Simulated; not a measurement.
The cell is COD entry 9008813, as deposited and not checked against the literature; nothing was relaxed.

CuPd: DFT, PBE, PAW with the program's default frozen-core files, scalar-relativistic.

```yaml
crystal:
  lattice:
    - [2.988, 0.0, 0.0]
    - [0.0, 2.988, 0.0]
    - [0.0, 0.0, 2.988]
  atoms:
    - { symbol: Cu, position: [0.0, 0.0, 0.0] }
    - { symbol: Pd, position: [0.5, 0.5, 0.5] }
kpoints:
  mp_grid: { grid: [14, 14, 14] }
  band_path:
    path:
      - [0.0, 0.0, 0.0]
      - [0.0, 0.5, 0.0]
      - [0.5, 0.5, 0.0]
      - [0.0, 0.0, 0.0]
      - [0.5, 0.5, 0.5]
      - [0.0, 0.5, 0.0]
      - [0.5, 0.5, 0.5]
      - [0.5, 0.5, 0.0]
    npoints: 8
scf:
  occupations: { method: fermi_dirac, width: 0.05 }
hamiltonian:
  xc: pbe
  pseudopotentials: { kind: paw }
output:
  forces: true
  stress: true
  eigenvalues: true
  efg: { contact_densities: true }
  populations: true
  bader: true
  dos: { projected: true, de: 0.2, e_range: [-14, 8] }
```

Output:

```
Pd: output.efg is read without spin–orbit coupling, which moves field gradients at and beside such atoms by some per cent and up to a factor of two; PAW files take it under magnetization.noncollinear and magnetization.spin_orbit
Engine: dft
Pseudopotentials: kind: paw
Pseudopotential: Cu, paw, valence charge 19, recommended cutoff 420 eV (normal)
Pseudopotential: Pd, paw, valence charge 18, recommended cutoff 420 eV (normal)
Functional definition: PBE
  parameter kappa = 0.804
  parameter beta = 0.06672455060314922
  exchange = pbe_x(kappa = kappa, mu = beta*pi^2/3)
  correlation = pbe_c(beta = beta)
Crystal: 2 atoms, lattice volume = 26.677 Å³
Basis set: ecut = 420 eV, 485 PW (Γ), exchange–correlation on 40×40×40 points (8 copies of the dense FFT grid, shifted against one another)
Bands: 23, of which v1, the nominal top of the filled ones, is band 19 counted from 1 (18 counted from 0)
Symmetry: 48 space group operations
Space group: Pm-3m (ITA 221), of the structure as read, at distance tolerance 3.0e-5 Å
k-points: 120 of 2744
Non-local potential: Cu, projectors of the file, l = 0: 3, l = 1: 2, l = 2: 3, l = 3: 1
Non-local potential: Pd, projectors of the file, l = 0: 2, l = 1: 2, l = 2: 2, l = 3: 1
PAW form: soft (Blöchl's): semilocal exchange-correlation on the pseudo side does not see the compensation charge
PAW one-centre angular grid: Cu, 590 points (default); XC on 64 Gauss nodes
PAW one-centre angular grid: Pd, 590 points (default); XC on 64 Gauss nodes
Initial density: superposition of atomic densities (neutral atoms: chi_scale 0, normalization atom), corrected by the library's trained network
Initial wavefunctions: pseudopotential atomic-orbital guess
Functional: x = pbe(κ = 0.804, μ = 0.2195149727645171), c = pbe(β = 0.06672455060314922)
SCF iter   1: F=—  HF=-13598.253112 eV  |F-HF|=—  |Δ(HF+E_count)|=         —  Δρ=3.99e-3  dr2=4.01e-3  ethr=1.77e-3  ⟨swp⟩=5.7  Hψ=11245  notcnv=0
preconditioner: auto → none  [metal: Δε(μ)=0.020 eV  Ē_g=10.630 eV  σ=0.050 eV  W_gap=0.10  n_scr=6 (ndim 8)  ℏωp=32.9 eV  f_vac=0.000  D(μ)=1.36/eV (n_scr^D=18)  sad-step TF]
SCF iter   2: F=—  HF=-13598.253356 eV  |F-HF|=—  |Δ(HF+E_count)|=   2.44e-4  Δρ=2.18e-3  dr2=1.57e-3  ethr=1.09e-5  ⟨swp⟩=2.1  Hψ=4876  notcnv=0
SCF iter   3: F=—  HF=-13598.253166 eV  |F-HF|=—  |Δ(HF+E_count)|=   1.90e-4  Δρ=7.79e-4  dr2=8.40e-5  ethr=4.24e-6  ⟨swp⟩=2.3  Hψ=3812  notcnv=0
SCF iter   4: F=—  HF=-13598.253063 eV  |F-HF|=—  |Δ(HF+E_count)|=   1.03e-4  Δρ=1.17e-4  dr2=4.11e-6  ethr=2.27e-7  ⟨swp⟩=2.2  Hψ=4172  notcnv=0
iter 5 did not close the SCF: its close was put off for the readings that it lacked (scf_convergence_deferred on its scf_iter line)
SCF iter   5: F=-13598.253063 eV  HF=-13598.253063 eV  |F-HF|=2.48e-8  |Δ(HF+E_count)|=   4.92e-7  Δρ=1.47e-5  dr2=2.62e-8  ethr=1.11e-8  ⟨swp⟩=2.7  Hψ=4060  notcnv=0
SCF iter   6: F=-13598.253063 eV  HF=-13598.253063 eV  |F-HF|=5.83e-9  |Δ(HF+E_count)|=   3.47e-8  Δρ=5.43e-6  dr2=4.70e-9  ethr=7.08e-11  ⟨swp⟩=3.0  Hψ=9483  notcnv=0
SCF 1 converged in 6 iterations: F = -13598.253063 eV  dr2 = 4.70e-9
  greatest PAW one-centre occupation: 1.000 electrons in one spin orbital (limit 2), on the Cu atom at site 0 (counted from 0), in its partial waves of l = 0
NSCF: frozen V_eff on 57 k-points
SCF converged after 6 iterations
Free energy (F): -13598.253063 eV
Harris-Foulkes:  -13598.253063 eV  (|F-HF|=5.83e-9)
Internal energy: -13598.240729 eV  (E = F + TS)
E sigma→0 (E₀):  -13598.246896 eV
Entropy (-TS):   -0.012333 eV (-6.167 meV/atom)
Fermi energy:    17.970810 eV
--- Per-component energies (eV) ---
  E_band       = -485.858974
  E_kinetic    = 814.714245
  E_local      = -5889.976736  (includes V_loc(G=0)·N_el)
  E_nonlocal   = 609.066442
  E_hartree    = 2546.034816
  E_xc         = -258.328265
  E_vxc        = -327.332042  (∫ρ·V_xc dr)
  E_paw        = -5414.904397  (= ΣΔE_a)
  E_vpaw       = -784.407462  (= ΣTr[D̂ρ^β])
  E_aug_tail   = 0.000449  (compensation charges beyond the density's cutoff)
  E_ewald      = -6004.847285
  E_smearing   = -0.012333  (= −TS)
  E_closure    = -0.000000  (closes the sum)
  Σ components = -13598.253063   (vs F -13598.253063, Δ=0.00e0)
--- Forces (eV/Å), atoms counted from 1 ---
  atom   1  Cu    -0.00000000     0.00000000     0.00000000
  atom   2  Pd     0.00000000    -0.00000000     0.00000000
  max |Σ_I F_I| component: 4.73e-29 eV/Å
--- Stress (GPa, compression-positive) ---
        4.401451      -0.000000       0.000000
       -0.000000       4.401451       0.000000
        0.000000       0.000000       4.401451
  P = ⅓ Tr σ = 4.4015 GPa (44.015 kbar)
--- PAW observables at the nuclei: V_zz in 10²¹ V/m², potentials from the cell's mean, atoms counted from 1 ---
  atom   1  Cu V_zz =    +0.000000   η = 0.0000   by run symmetry: forbidden
            electrostatic potential = -3764.910949 V   contact ρ = 147560.567572 e/Å³
  atom   2  Pd V_zz =    +0.000000   η = 0.0000   by run symmetry: forbidden
            electrostatic potential = -7253.395439 V   contact ρ = 865648.574422 e/Å³
--- Band table (eV; the first three rows and the last of 120) ---
  k-point 0: bands = ["-93.7328", "-65.8044", "-51.1091", "-51.1091", "-51.1091", "-31.5006", "-31.5006", "-31.5006", "10.1974", "13.4658", "13.4658", "15.5571", "15.5571", "15.5571", "16.8784", "16.8784", "17.8487", "17.8487", "17.8487", "26.9204", "26.9204", "26.9204", "33.9600"]
  k-point 1: bands = ["-93.7328", "-65.8041", "-51.1095", "-51.1090", "-51.1090", "-31.5052", "-31.5003", "-31.5003", "10.2960", "13.5049", "13.5158", "15.5561", "15.5561", "15.5828", "16.8382", "16.8945", "17.7572", "17.7572", "17.8204", "26.2996", "27.1222", "27.1222", "33.8890"]
  k-point 2: bands = ["-93.7327", "-65.8033", "-51.1106", "-51.1089", "-51.1089", "-31.5181", "-31.4994", "-31.4994", "10.5866", "13.6201", "13.6559", "15.5557", "15.5557", "15.6586", "16.7195", "16.9411", "17.5109", "17.5109", "17.7375", "24.9092", "27.6978", "27.6978", "33.6900"]
  k-point 119: bands = ["-93.7317", "-65.7869", "-51.1159", "-51.1159", "-51.1159", "-31.5747", "-31.5747", "-31.5747", "14.1008", "14.1008", "14.1008", "15.3692", "15.3692", "15.3692", "16.7568", "16.7568", "17.7706", "17.7706", "24.3378", "25.9300", "25.9300", "25.9300", "27.2739"]
--- Löwdin populations: 2 sites ---
  site symbol       q [e]
     0     Cu     19.0506
     1     Pd     17.5459
  spilling = 0.010905 (of n_electrons = 37.000000)
--- Bader charges: 2 sites ---
  site symbol  charge [e]  shift [e]
     0     Cu      0.2383     0.0044
     1     Pd     -0.2383     0.0044
  estimated error of the sums over rays = 7.1e-4 e
```

populations.tsv:

```
# site	symbol	l	j	q
# orbitals = lowdin
# n_electrons = 37.000000
# spilling = 0.010905
0	Cu	0_3S	-	1.998050
0	Cu	0_4S	-	1.271045
0	Cu	1_3P	-	5.999420
0	Cu	2_3D	-	9.782099
1	Pd	0_4S	-	1.997594
1	Pd	1_4P	-	5.997446
1	Pd	2_4D	-	9.550850
```

bader_charges.tsv:

```
# site	symbol	x_ang	y_ang	z_ang	partial_charge_e	electrons	volume_ang3	relative_density_drop	shared_charge_e	partial_wave_shift_e
# quadrature_error_electrons = 7.1e-4
0	Cu	0.0000	0.0000	0.0000	0.23834	28.76166	11.02	-	0.23834	0.00441
1	Pd	1.4940	1.4940	1.4940	-0.23834	46.23834	15.65	-	-0.23834	0.00441
```

Spin polarisation is left out, and whether a magnetic state lies lower isn't shown here.

Cost: the run behind this (2 atoms in its input) took 16 s of wall time on one thread (processor not recorded). The program was a development build.
